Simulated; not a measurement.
Debugging a G0W0 quasiparticle calculation of Be2C, space group Fm-3m (unnamed code's Python interface).

Script `gw_be2c.py`:
```python
# -*- coding: utf-8 -*-
"""One-shot GW for Be2C."""

import dft as az
import numpy as np


def main():
    vectors = np.array([
        [0.0, 2.165, 2.165],
        [2.165, 0.0, 2.165],
        [2.165, 2.165, 0.0],
    ])
    crystal = (
        az.Lattice.of(vectors)
        .atom("Be", (0.25, 0.25, 0.25))
        .atom("Be", (0.75, 0.75, 0.75))
        .atom("C", (0.0, 0.0, 0.0))
    )

    job = (
        crystal.calculation()
        .functional(az.Functional.LDA)
        .kpoints(4, 4, 4)
        .basis(30)
        .scf(max_iterations=75)
        .occupations("fixed")
        .gw(empty_bands=60, screening_cutoff=120, quasiparticle_bands=("v2", "c2"))
    )
    events = []
    outcome = job.session().plan().execute(on_event=events.append, runs_dir="gw_run")
    gw = next(e["data"] for e in events if e["event"] == "gw_qp")
    top = gw["frontier_bands"]["highest_filled_band"]
    print(" k band    E_KS   Sigma_x  Sigma_c     Vxc      Z    E_QP (eV)")
    for qp in gw["qp"]:
        print(f"{qp['ik']:2d} {qp['band']:4d} {qp['eps_ks_ev']:7.3f} {qp['sigma_x_ev']:9.3f} {qp['sigma_c_at_ks_ev']:8.3f} {qp['vxc_ev']:8.3f} {qp['z']:6.3f} {qp['e_qp_ev']:8.3f}")
    for key, label in (("eps_ks_ev", "Kohn-Sham"), ("e_qp_ev", "G0W0")):
        filled = max(qp[key] for qp in gw["qp"] if qp["band"] <= top)
        empty = min(qp[key] for qp in gw["qp"] if qp["band"] > top)
        print(f"{label} gap on the mesh: {empty - filled:.3f} eV")
    print("static dielectric eigenvalues (RPA, this mesh):", [round(e, 3) for e in gw["screening"][0]["eps_tensor_eigenvalues"]])


if __name__ == "__main__":
    main()
```

```console
$ python gw_be2c.py
Traceback (most recent call last):
  File "gw_be2c.py", line 45, in <module>
    main()
    ~~~~^^
  File "gw_be2c.py", line 31, in main
    outcome = job.session().plan().execute(on_event=events.append, runs_dir="gw_run")
              ~~~~~~~~~~~^^
  ...
dft.RefusalError: inconsistent input (gw.n_empty_bands, basis.ecutwfc): the count of 64 bands up to the last of gw.n_empty_bands exceeds the smallest per-k basis n_pw = 6 of the GW NSCF pass (the SCF k-mesh) (at k = [0.000000, 0.250000, 0.250000] in reciprocal lattice vectors) — raise basis.ecutwfc, or ask for fewer bands where the run can do with them
```
(Library frames cut from the traceback.)

What is wrong, and how is it mended?

The fault: a cutoff meant in rydberg is read as eV, so the basis is far too small. The change:

```diff
--- before
+++ after
@@ -24,3 +24,3 @@
         .kpoints(4, 4, 4)
-        .basis(30)
+        .basis(35 * az.Ry)
         .scf(max_iterations=75)
```

After the fix:

```console
$ python gw_be2c.py
 k band    E_KS   Sigma_x  Sigma_c     Vxc      Z    E_QP (eV)
 0    3   9.389   -17.782    1.839  -15.737  0.798    9.225
 0    4   9.389   -17.782    1.839  -15.737  0.798    9.225
 0    5  13.385    -6.567   -4.426  -12.107  0.818   14.292
 0    6  13.385    -6.567   -4.426  -12.107  0.818   14.292
 1    3   8.208   -17.370    2.062  -15.005  0.797    7.967
 1    4   8.208   -17.370    2.062  -15.005  0.797    7.967
 1    5  14.746    -6.510   -4.725  -12.393  0.814   15.685
 1    6  14.746    -6.510   -4.725  -12.393  0.814   15.685
 2    3   7.542   -17.613    2.341  -14.884  0.794    7.234
 2    4   7.542   -17.613    2.341  -14.884  0.794    7.234
 2    5  14.286    -5.967   -4.682  -11.670  0.819   15.120
 2    6  14.286    -5.967   -4.682  -11.670  0.819   15.120
 3    3   6.253   -17.122    2.556  -14.079  0.793    5.868
 3    4   6.291   -18.429    2.702  -15.077  0.788    5.781
 3    5  13.471    -6.288   -4.758  -11.795  0.816   14.080
 3    6  14.233    -6.900   -4.685  -12.516  0.815   14.989
 4    3   5.005   -17.820    2.990  -14.104  0.785    4.437
 4    4   5.751   -17.345    2.770  -14.031  0.790    5.322
 4    5  13.094    -7.082   -4.516  -12.320  0.815   13.680
 4    6  17.454    -6.506   -5.436  -12.996  0.802   18.294
 5    3   4.630   -17.764    3.095  -13.912  0.784    4.039
 5    4   7.276   -17.340    2.320  -14.622  0.793    6.961
 5    5  14.509    -7.016   -4.772  -12.689  0.811   15.238
 5    6  17.131    -5.594   -5.336  -12.208  0.810   18.156
 6    3   4.632   -17.531    3.140  -13.747  0.784    4.131
 6    4   4.632   -17.531    3.140  -13.747  0.784    4.131
 6    5  10.544    -7.176   -4.084  -11.789  0.821   10.978
 6    6  15.159    -7.450   -4.929  -13.048  0.812   15.700
 7    3   3.512   -18.303    3.548  -13.839  0.770    2.808
 7    4   3.512   -18.303    3.548  -13.839  0.770    2.808
 7    5  15.051    -7.552   -4.744  -13.251  0.805   15.818
 7    6  17.474    -6.319   -5.803  -13.202  0.795   18.326
Kohn-Sham gap on the mesh: 1.156 eV
G0W0 gap on the mesh: 1.753 eV
static dielectric eigenvalues (RPA, this mesh): [8.437, 8.437, 8.437]
```

Caveats:
- Absolute energies stand on the zero of these potentials, so only differences at equal settings mean something. A total without «per atom» is that of the cell as typed.
- Energy and stress may still move on a finer k-point mesh.
- The structure is a deposited one; some such entries were measured under pressure or heat, so a shift against it needn't be the functional's error alone.
- Mesh, empty bands and screening cutoff are small, so the quasiparticle gap isn't converged, and it is read on the mesh points alone. Spin-orbit coupling is left out, which matters for heavy elements.
- Run time: 1.9 s on 1 thread of Intel(R) Xeon(R) 6975P-C (Granite Rapids) (shared host), peak memory 0.37 GiB.

(A comment or docstring line of the script was reworded after the run, the code is as it ran; lines on the test bed's own set-up are left out of the output.)
